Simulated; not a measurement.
The system is CSO.

```
S O C
1.0
     3.29399    1.90179    2.02352
    -3.29399    1.90179    2.02352
     0.00000   -3.80357    2.02352
S O C
1 1 1
Direct
  0.54100 0.54100 0.54100
  0.99149 0.99149 0.99149
  0.79770 0.79770 0.79770
```

The cell comes from a database or a generator and needn't be the stable form of this composition.

Base run:

* Program: an electronic-structure code
* Functional: r2SCAN0 form with a typed share of exact exchange
* Potentials or basis: built-in PAW
* Cutoff: 500 eV (not typed: the program's choice for these potentials)
* k mesh: 4 × 4 × 4
* Occupations: fermi-dirac, width 0.05 eV
* Spin: no spin polarisation

Its results: band gap on the k mesh 6.16 eV, indirect (least direct gap 6.30 eV); pressure -2.3 GPa; largest force 2.120 eV/Å.

Question: After a change of settings the same cell gave: band gap on the k mesh 7.31 eV, indirect (least direct gap 7.46 eV); pressure -3.2 GPa; largest force 2.889 eV/Å. Which change was it?
A. functional from r2SCAN0 form with a typed share of exact exchange to r2SCAN0; share of exact exchange from 0.1 to 0.25
B. share of exact exchange from 0.1 to 0
C. share of exact exchange from 0.1 to 0.15
D. share of exact exchange from 0.1 to 0.5

Answer: A.

Caveats: the PAW data sets come from PBE, with cores solved anew for the run's functional, which leaves a small shift of forces and pressure; forces of over 1 eV/Å show positions far from the minimum, so gaps and moduli don't describe the material at rest; the thresholds are loose for stress.

Run times: 6 timed runs behind this (inputs of 3 atoms) needed 1.6 to 20 s of wall time each (median 17 s), on 2 threads of Intel Xeon 6975P-C (Granite Rapids). Of these: r2SCAN0 single point, 16 s. Launch command: `dft run input.yaml --threads 2 --pin off --max-ram 5632MiB --backend cpu --events-out ev --progress --plain --runs-dir out`. The hosts were shared, and the program was a development build.
